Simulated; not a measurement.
## Al2O3: do energies and stresses tell the same story?

The calculation used an electronic-structure code, DFT PBEsol, scalar-relativistic, plane waves, PAW.

Cutoff 420 eV; k points 12×12×12 on the computed 5-atom cell (Γ-centred); Gaussian smearing, width 0.02 eV; no spin polarisation.

Relaxed cell: R3m, a = 3.016 Å, b = 3.016 Å, c = 17.323 Å, α = 90.00°, β = 90.00°, γ = 120.00°, 5 atoms in the primitive cell. This form isn't the usual stable structure of the compound.

Energies at zero smearing and pressures from the stress tensor, at volumes with shape and atoms relaxed:
```
V (Å³/atom) E − E(first) (meV/atom) P (GPa)
      8.004                     0.00    36.39
      8.277                   -52.14    25.11
      8.550                   -86.46    15.43
      8.823                  -105.52     7.13
      9.096                  -111.45     0.00
      9.369                  -106.11    -6.13
      9.641                   -91.13   -11.38
     10.005                   -58.48   -17.18
```

Question: Check P = −dE/dV between neighbouring volumes, and get the bulk modulus from the pressures alone.

Answer: With 1 eV/Å³ = 160.2 GPa:
```tsv
middle V (Å³/atom)	−ΔE/ΔV (GPa)	mean P (GPa)
8.141	30.616	30.750
8.414	20.149	20.271
8.686	11.193	11.283
8.959	3.480	3.569
9.232	-3.134	-3.062
9.505	-8.795	-8.753
9.823	-14.380	-14.279
```

The two differ by 0.13 GPa at most. The mean of two end pressures misses the average over a step by about ΔV² P″/12, up to 0.15 GPa here; with that taken off 0.03 GPa remains, from the finite cutoff, the mesh or the relaxation's tolerance. Around V = 9.096 Å³/atom, the two neighbours give B = −V ΔP/ΔV = 9.096 × 13.26 / 0.546 = 221.0 GPa, against B0 = 219.6 GPa from the Birch–Murnaghan fit of the energies.

Wall times with 5 atoms in the input, where recorded: PBEsol cell relaxation, 46 s on 4 threads of Arm Neoverse N1; PBEsol fixed-volume relaxation (7 runs), 57 to 97 s each on one thread of Arm Neoverse V1; PBEsol single point, 1.8 min on one thread of Arm Neoverse V1. Launch command of the longest: `dft run input.yaml --threads 1 --pin off --max-ram 2560MiB --backend cpu --events-out ev --progress --plain --runs-dir out`. The times give a sense of scale, and aren't a controlled comparison. The hosts were shared, and the program was a development build.
